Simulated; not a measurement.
Geometry optimisation: input, command and trajectory.

```yaml
crystal:
  lattice:
    - [-6.5409315956, 6.5409315956, 3.9813142955]
    - [6.5409315956, -6.5409315956, 3.9813142955]
    - [6.5409315956, 6.5409315956, -3.9813142955]
  atoms:
    - { symbol: Sb, position: [0.55558156, 0.32230435, 0.32569221] }
    - { symbol: Sb, position: [0.77011066, 0.44441844, 0.76672279] }
    - { symbol: Sb, position: [0.67769566, 0.00338786, 0.23327721] }
    - { symbol: Sb, position: [0.99661214, 0.22988935, 0.67430779] }
    - { symbol: Cl, position: [0.2657203, 0.02621135, 0.31979506] }
    - { symbol: Cl, position: [0.7064163, 0.94592524, 0.68020494] }
    - { symbol: Cl, position: [0.97378864, 0.2935837, 0.23950895] }
    - { symbol: Cl, position: [0.05407476, 0.7342797, 0.76049105] }
    - { symbol: Cl, position: [0.09295675, 0.09053273, 0.59513824] }
    - { symbol: Cl, position: [0.50218149, 0.90704325, 0.99757598] }
    - { symbol: Cl, position: [0.90946727, 0.50460551, 0.00242402] }
    - { symbol: Cl, position: [0.49539449, 0.49781851, 0.40486176] }
    - { symbol: Cl, position: [0.63328525, 0.55371382, 0.79910915] }
    - { symbol: Cl, position: [0.16582389, 0.36671475, 0.92042857] }
    - { symbol: Cl, position: [0.44628618, 0.24539532, 0.07957143] }
    - { symbol: Cl, position: [0.75460468, 0.8341761, 0.20089085] }
    - { symbol: Cl, position: [0.22762542, 0.51709766, 0.63316587] }
    - { symbol: Cl, position: [0.40554046, 0.77237458, 0.28947224] }
    - { symbol: Cl, position: [0.48290234, 0.11606821, 0.71052776] }
    - { symbol: Cl, position: [0.88393179, 0.59445955, 0.36683413] }
    - { symbol: F, position: [0.82459611, 0.12469785, 0.45827579] }
    - { symbol: F, position: [0.66642206, 0.36632032, 0.54172421] }
    - { symbol: F, position: [0.87530215, 0.33357794, 0.69989826] }
    - { symbol: F, position: [0.63367969, 0.17540389, 0.30010174] }
basis:
  ecutwfc: 420
kpoints:
  mp_grid: { grid: [4, 4, 4] }
hamiltonian:
  xc: pbe
  dispersion: d3bj
scf:
  occupations: { method: gaussian, width: 0.02 }
output:
  forces: true
  stress: true
  eigenvalues: true
relax:
  adjacent_minimum: "off"
  f_tol: 0.02
  max_steps: 70
  cell: { stress_tol: 0.03 }
```

```bash
dft run input.yaml --threads 4 --pin off --max-ram 9216MiB --backend cpu --events-out ev --progress --plain --runs-dir out
```

Theory: DFT PBE+D3(BJ), scalar-relativistic, plane waves, PAW.

Of 9 frames 8 are shown, positions in Å and forces in eV/Å; the SCF threshold varies from step to step. Steps run on the plane waves of an earlier cell, with a Pulay correction in the pressure. The basis is chosen afresh for the last frame, the zero of the energies, and can be on the way; energy and pressure step there, also at an unchanged geometry.

```xyz
24
Lattice="-6.5409 6.5409 3.9813 6.5409 -6.5409 3.9813 6.5409 6.5409 -3.9813" Properties=species:S:1:pos:R:3:forces:R:3 pbc="T T T" step=1 free_energy_over_end_meV_per_atom=6.10 pressure_GPa=1.34
Sb    0.6045    3.6562    2.1985    0.0490   -0.2330    0.0550
Sb    2.8848    7.1454    1.7829    0.2330    0.0490   -0.0550
Sb   -2.8848    5.9365    1.7829   -0.2330   -0.0490   -0.0550
Sb   -0.6045    9.4257    2.1985   -0.0490    0.2330    0.0550
Cl    0.5251    3.6584   -0.1109   -0.0050   -0.0280   -0.3690
Cl    6.0158    2.8826    3.8704    0.0050    0.0280   -0.3690
Cl   -2.8826    6.0158    4.0922   -0.0280    0.0050    0.3690
Cl    9.4235    0.5251    0.1109    0.0280   -0.0050    0.3690
Cl    3.8769    3.9086   -1.6389   -0.3310    0.1760    0.0220
Cl    9.1732    3.8769    1.6389   -0.1760   -0.3310   -0.0220
Cl   -2.6323    2.6640    5.6202    0.1760    0.3310   -0.0220
Cl    2.6640    2.6323    2.3424    0.3310   -0.1760    0.0220
Cl    4.7064    5.7474    1.5443    0.3030   -0.2030   -0.0390
Cl    7.3345    4.7064   -1.5443    0.2030    0.3030    0.0390
Cl   -0.7935    1.8345    2.4370   -0.2030   -0.3030    0.0390
Cl    1.8345    0.7935    5.5256   -0.3030    0.2030   -0.0390
Cl    6.0349    2.2481    0.4441    0.0100   -0.0790    0.3250
Cl    4.2929   -0.5060    3.5372    0.0790    0.0100   -0.3250
Cl    2.2481    7.0469   -0.4441   -0.0790   -0.0100   -0.3250
Cl    0.5060    4.2929    4.4255   -0.0100    0.0790    0.3250
F    -1.5804    7.5755    1.9549    0.0560   -0.0310   -0.0280
F     1.5804    5.5063    1.9549   -0.0560    0.0310   -0.0280
F     1.0346    8.1214    2.0264   -0.0310   -0.0560    0.0280
F    -1.0346    4.9605    2.0264    0.0310    0.0560    0.0280
24
Lattice="-6.4600 6.4600 3.9284 6.4600 -6.4600 3.9284 6.4600 6.4600 -3.9284" Properties=species:S:1:pos:R:3:forces:R:3 pbc="T T T" step=2 free_energy_over_end_meV_per_atom=0.27 pressure_GPa=-0.05
Sb    0.6245    3.5375    2.1713    0.0410   -0.1660    0.0110
Sb    2.9225    7.0844    1.7571    0.1660    0.0410   -0.0110
Sb   -2.9225    5.8355    1.7571   -0.1660   -0.0410   -0.0110
Sb   -0.6245    9.3824    2.1713   -0.0410    0.1660    0.0110
Cl    0.5458    3.5302   -0.1650   -0.0340    0.0120    0.0740
Cl    5.9142    2.9298    3.7634    0.0340   -0.0120    0.0740
Cl   -2.9298    5.9142    4.0933    0.0120    0.0340   -0.0740
Cl    9.3897    0.5458    0.1650   -0.0120   -0.0340   -0.0740
Cl    3.7523    3.9597   -1.6131    0.0860   -0.0720   -0.0150
Cl    8.9602    3.7523    1.6131    0.0720    0.0860    0.0150
Cl   -2.5003    2.7077    5.5415   -0.0720   -0.0860    0.0150
Cl    2.7077    2.5003    2.3153   -0.0860    0.0720   -0.0150
Cl    4.7727    5.6798    1.5145   -0.0570    0.0480    0.0150
Cl    7.2401    4.7727   -1.5145   -0.0480   -0.0570   -0.0150
Cl   -0.7801    1.6873    2.4139    0.0480    0.0570   -0.0150
Cl    1.6873    0.7801    5.4428    0.0570   -0.0480    0.0150
Cl    5.9353    2.2788    0.4941   -0.0150   -0.0390   -0.0560
Cl    4.1812   -0.5246    3.4343    0.0390   -0.0150    0.0560
Cl    2.2788    6.9846   -0.4941   -0.0390    0.0150    0.0560
Cl    0.5246    4.1812    4.4225    0.0150    0.0390   -0.0560
F    -1.6043    7.5014    1.9228   -0.0050    0.0050   -0.0070
F     1.6043    5.4185    1.9228    0.0050   -0.0050   -0.0070
F     1.0415    8.0642    2.0056    0.0050    0.0050    0.0070
F    -1.0415    4.8557    2.0056   -0.0050   -0.0050    0.0070
24
Lattice="-6.4937 6.4937 3.9456 6.4937 -6.4937 3.9456 6.4937 6.4937 -3.9456" Properties=species:S:1:pos:R:3:forces:R:3 pbc="T T T" step=3 free_energy_over_end_meV_per_atom=-0.01 pressure_GPa=-0.04
Sb    0.6188    3.5685    2.1813    0.0150   -0.0580    0.0090
Sb    2.9252    7.1125    1.7644    0.0580    0.0150   -0.0090
Sb   -2.9252    5.8749    1.7644   -0.0580   -0.0150   -0.0090
Sb   -0.6188    9.4189    2.1813   -0.0150    0.0580    0.0090
Cl    0.5220    3.5651   -0.1515    0.0030    0.0010    0.0180
Cl    5.9716    2.9286    3.7941   -0.0030   -0.0010    0.0180
Cl   -2.9286    5.9716    4.0972    0.0010   -0.0030   -0.0180
Cl    9.4223    0.5220    0.1515   -0.0010    0.0030   -0.0180
Cl    3.7898    3.9496   -1.6253    0.0230   -0.0150   -0.0050
Cl    9.0378    3.7898    1.6253    0.0150    0.0230    0.0050
Cl   -2.5441    2.7039    5.5709   -0.0150   -0.0230    0.0050
Cl    2.7039    2.5441    2.3204   -0.0230    0.0150   -0.0050
Cl    4.7753    5.7122    1.5259   -0.0200    0.0230   -0.0230
Cl    7.2752    4.7753   -1.5259   -0.0230   -0.0200    0.0230
Cl   -0.7815    1.7184    2.4197    0.0230    0.0200    0.0230
Cl    1.7184    0.7815    5.4715    0.0200   -0.0230   -0.0230
Cl    5.9665    2.2574    0.4786    0.0070    0.0200   -0.0150
Cl    4.2363   -0.5272    3.4671   -0.0200    0.0070    0.0150
Cl    2.2574    7.0208   -0.4786    0.0200   -0.0070    0.0150
Cl    0.5272    4.2363    4.4242   -0.0070   -0.0200   -0.0150
F    -1.6044    7.5403    1.9280   -0.0090    0.0010   -0.0280
F     1.6044    5.4471    1.9280    0.0090   -0.0010   -0.0280
F     1.0466    8.0980    2.0176    0.0010    0.0090    0.0280
F    -1.0466    4.8893    2.0176   -0.0010   -0.0090    0.0280
24
Lattice="-6.4965 6.4965 3.9444 6.4965 -6.4965 3.9444 6.4965 6.4965 -3.9444" Properties=species:S:1:pos:R:3:forces:R:3 pbc="T T T" step=4 free_energy_over_end_meV_per_atom=-0.10 pressure_GPa=0.00
Sb    0.6211    3.5701    2.1870    0.0040   -0.0200   -0.0040
Sb    2.9265    7.1176    1.7574    0.0200    0.0040    0.0040
Sb   -2.9265    5.8755    1.7574   -0.0200   -0.0040    0.0040
Sb   -0.6211    9.4230    2.1870   -0.0040    0.0200   -0.0040
Cl    0.5223    3.5669   -0.1445   -0.0070   -0.0110   -0.0020
Cl    5.9742    2.9296    3.7999    0.0070    0.0110   -0.0020
Cl   -2.9296    5.9742    4.0889   -0.0110    0.0070    0.0020
Cl    9.4262    0.5223    0.1445    0.0110   -0.0070    0.0020
Cl    3.7909    3.9479   -1.6202   -0.0010   -0.0050   -0.0040
Cl    9.0452    3.7909    1.6202    0.0050   -0.0010    0.0040
Cl   -2.5487    2.7057    5.5646   -0.0050    0.0010    0.0040
Cl    2.7057    2.5487    2.3242    0.0010    0.0050   -0.0040
Cl    4.7760    5.7207    1.5111    0.0010    0.0090   -0.0110
Cl    7.2724    4.7760   -1.5111   -0.0090    0.0010    0.0110
Cl   -0.7759    1.7206    2.4333    0.0090   -0.0010    0.0110
Cl    1.7206    0.7759    5.4555   -0.0010   -0.0090   -0.0110
Cl    5.9684    2.2599    0.4844   -0.0040   -0.0020   -0.0090
Cl    4.2367   -0.5282    3.4599    0.0020   -0.0040    0.0090
Cl    2.2599    7.0247   -0.4844   -0.0020    0.0040    0.0090
Cl    0.5282    4.2367    4.4288    0.0040    0.0020   -0.0090
F    -1.6084    7.5452    1.9191   -0.0010   -0.0030   -0.0080
F     1.6084    5.4479    1.9191    0.0010    0.0030   -0.0080
F     1.0487    8.1049    2.0253   -0.0030    0.0010    0.0080
F    -1.0487    4.8882    2.0253    0.0030   -0.0010    0.0080
24
Lattice="-6.4870 6.4870 3.9357 6.4870 -6.4870 3.9357 6.4870 6.4870 -3.9357" Properties=species:S:1:pos:R:3:forces:R:3 pbc="T T T" step=6 free_energy_over_end_meV_per_atom=-0.37 pressure_GPa=-0.01
Sb    0.6355    3.5636    2.1976    0.0020    0.0120   -0.0010
Sb    2.9233    7.1224    1.7382   -0.0120    0.0020    0.0010
Sb   -2.9233    5.8515    1.7382    0.0120   -0.0020    0.0010
Sb   -0.6355    9.4103    2.1976   -0.0020   -0.0120   -0.0010
Cl    0.4962    3.5201   -0.1311    0.0010   -0.0040   -0.0020
Cl    5.9908    2.9669    3.8046   -0.0010    0.0040   -0.0020
Cl   -2.9669    5.9908    4.0668   -0.0040   -0.0010    0.0020
Cl    9.4538    0.4962    0.1311    0.0040    0.0010    0.0020
Cl    3.7542    3.9206   -1.6186    0.0010   -0.0030    0.0010
Cl    9.0534    3.7542    1.6186    0.0030    0.0010   -0.0010
Cl   -2.5664    2.7327    5.5544   -0.0030   -0.0010   -0.0010
Cl    2.7327    2.5664    2.3171   -0.0010    0.0030    0.0010
Cl    4.7830    5.7483    1.4428   -0.0030    0.0010    0.0010
Cl    7.2256    4.7830   -1.4428   -0.0010   -0.0030   -0.0010
Cl   -0.7386    1.7040    2.4929    0.0010    0.0030   -0.0010
Cl    1.7040    0.7386    5.3785    0.0030   -0.0010    0.0010
Cl    5.9253    2.2279    0.4953    0.0030    0.0020    0.0000
Cl    4.2590   -0.5616    3.4404   -0.0020    0.0030    0.0000
Cl    2.2279    7.0486   -0.4953    0.0020   -0.0030    0.0000
Cl    0.5616    4.2590    4.4311   -0.0030   -0.0020    0.0000
F    -1.6120    7.5310    1.8844    0.0030    0.0040    0.0010
F     1.6120    5.4429    1.8844   -0.0030   -0.0040    0.0010
F     1.0441    8.0990    2.0513    0.0040   -0.0030   -0.0010
F    -1.0441    4.8749    2.0513   -0.0040    0.0030   -0.0010
24
Lattice="-6.4870 6.4870 3.9357 6.4870 -6.4870 3.9357 6.4870 6.4870 -3.9357" Properties=species:S:1:pos:R:3:forces:R:3 pbc="T T T" step=7 free_energy_over_end_meV_per_atom=0.01 pressure_GPa=-0.03
Sb    0.6355    3.5636    2.1976    0.0020    0.0120   -0.0010
Sb    2.9233    7.1224    1.7382   -0.0120    0.0020    0.0010
Sb   -2.9233    5.8515    1.7382    0.0120   -0.0020    0.0010
Sb   -0.6355    9.4103    2.1976   -0.0020   -0.0120   -0.0010
Cl    0.4962    3.5201   -0.1311    0.0010   -0.0040   -0.0020
Cl    5.9908    2.9669    3.8046   -0.0010    0.0040   -0.0020
Cl   -2.9669    5.9908    4.0668   -0.0040   -0.0010    0.0020
Cl    9.4538    0.4962    0.1311    0.0040    0.0010    0.0020
Cl    3.7542    3.9206   -1.6186    0.0000   -0.0030    0.0010
Cl    9.0534    3.7542    1.6186    0.0030    0.0000   -0.0010
Cl   -2.5664    2.7327    5.5544   -0.0030    0.0000   -0.0010
Cl    2.7327    2.5664    2.3171    0.0000    0.0030    0.0010
Cl    4.7830    5.7483    1.4428   -0.0030    0.0010    0.0000
Cl    7.2256    4.7830   -1.4428   -0.0010   -0.0030    0.0000
Cl   -0.7386    1.7040    2.4929    0.0010    0.0030    0.0000
Cl    1.7040    0.7386    5.3785    0.0030   -0.0010    0.0000
Cl    5.9253    2.2279    0.4953    0.0030    0.0020    0.0000
Cl    4.2590   -0.5616    3.4404   -0.0020    0.0030    0.0000
Cl    2.2279    7.0486   -0.4953    0.0020   -0.0030    0.0000
Cl    0.5616    4.2590    4.4311   -0.0030   -0.0020    0.0000
F    -1.6120    7.5310    1.8844    0.0030    0.0040    0.0010
F     1.6120    5.4429    1.8844   -0.0030   -0.0040    0.0010
F     1.0441    8.0990    2.0513    0.0040   -0.0030   -0.0010
F    -1.0441    4.8749    2.0513   -0.0040    0.0030   -0.0010
24
Lattice="-6.4839 6.4839 3.9315 6.4839 -6.4839 3.9315 6.4839 6.4839 -3.9315" Properties=species:S:1:pos:R:3:forces:R:3 pbc="T T T" step=8 free_energy_over_end_meV_per_atom=-0.03 pressure_GPa=-0.01
Sb    0.6362    3.5624    2.1974    0.0040    0.0030   -0.0010
Sb    2.9215    7.1202    1.7340   -0.0030    0.0040    0.0010
Sb   -2.9215    5.8477    1.7340    0.0030   -0.0040    0.0010
Sb   -0.6362    9.4055    2.1974   -0.0040   -0.0030   -0.0010
Cl    0.4947    3.5116   -0.1310    0.0000    0.0010   -0.0020
Cl    5.9892    2.9723    3.8005    0.0000   -0.0010   -0.0020
Cl   -2.9723    5.9892    4.0624    0.0010    0.0000    0.0020
Cl    9.4563    0.4947    0.1310   -0.0010    0.0000    0.0020
Cl    3.7481    3.9134   -1.6141    0.0030    0.0000    0.0020
Cl    9.0544    3.7481    1.6141    0.0000    0.0030   -0.0020
Cl   -2.5705    2.7359    5.5456    0.0000   -0.0030   -0.0020
Cl    2.7359    2.5705    2.3173   -0.0030    0.0000    0.0020
Cl    4.7812    5.7469    1.4362    0.0010    0.0020   -0.0010
Cl    7.2209    4.7812   -1.4362   -0.0020    0.0010    0.0010
Cl   -0.7370    1.7027    2.4952    0.0020   -0.0010    0.0010
Cl    1.7027    0.7370    5.3677   -0.0010   -0.0020   -0.0010
Cl    5.9233    2.2252    0.4990    0.0010   -0.0020    0.0010
Cl    4.2587   -0.5606    3.4324    0.0020    0.0010   -0.0010
Cl    2.2252    7.0446   -0.4990   -0.0020   -0.0010   -0.0010
Cl    0.5606    4.2587    4.4305   -0.0010    0.0020    0.0010
F    -1.6105    7.5268    1.8805    0.0050    0.0040    0.0030
F     1.6105    5.4410    1.8805   -0.0050   -0.0040    0.0030
F     1.0429    8.0944    2.0509    0.0040   -0.0050   -0.0030
F    -1.0429    4.8734    2.0509   -0.0040    0.0050   -0.0030
24
Lattice="-6.4839 6.4839 3.9315 6.4839 -6.4839 3.9315 6.4839 6.4839 -3.9315" Properties=species:S:1:pos:R:3:forces:R:3 pbc="T T T" step=9 free_energy_over_end_meV_per_atom=0.00 pressure_GPa=-0.01
Sb    0.6362    3.5624    2.1974    0.0040    0.0030   -0.0010
Sb    2.9215    7.1202    1.7340   -0.0030    0.0040    0.0010
Sb   -2.9215    5.8477    1.7340    0.0030   -0.0040    0.0010
Sb   -0.6362    9.4055    2.1974   -0.0040   -0.0030   -0.0010
Cl    0.4947    3.5116   -0.1310    0.0000    0.0010   -0.0020
Cl    5.9892    2.9723    3.8005    0.0000   -0.0010   -0.0020
Cl   -2.9723    5.9892    4.0624    0.0010    0.0000    0.0020
Cl    9.4563    0.4947    0.1310   -0.0010    0.0000    0.0020
Cl    3.7481    3.9134   -1.6141    0.0030    0.0000    0.0020
Cl    9.0544    3.7481    1.6141    0.0000    0.0030   -0.0020
Cl   -2.5705    2.7359    5.5456    0.0000   -0.0030   -0.0020
Cl    2.7359    2.5705    2.3173   -0.0030    0.0000    0.0020
Cl    4.7812    5.7469    1.4362    0.0010    0.0020   -0.0010
Cl    7.2209    4.7812   -1.4362   -0.0020    0.0010    0.0010
Cl   -0.7370    1.7027    2.4952    0.0020   -0.0010    0.0010
Cl    1.7027    0.7370    5.3677   -0.0010   -0.0020   -0.0010
Cl    5.9233    2.2252    0.4990    0.0010   -0.0020    0.0010
Cl    4.2587   -0.5606    3.4324    0.0020    0.0010   -0.0010
Cl    2.2252    7.0446   -0.4990   -0.0020   -0.0010   -0.0010
Cl    0.5606    4.2587    4.4305   -0.0010    0.0020    0.0010
F    -1.6105    7.5268    1.8805    0.0050    0.0040    0.0030
F     1.6105    5.4410    1.8805   -0.0050   -0.0040    0.0030
F     1.0429    8.0944    2.0509    0.0040   -0.0050   -0.0030
F    -1.0429    4.8734    2.0509   -0.0040    0.0050   -0.0030
```

Time: 7.7 min on 4 threads of Arm Neoverse V1, with other jobs on the host, peak memory 2.4 GiB.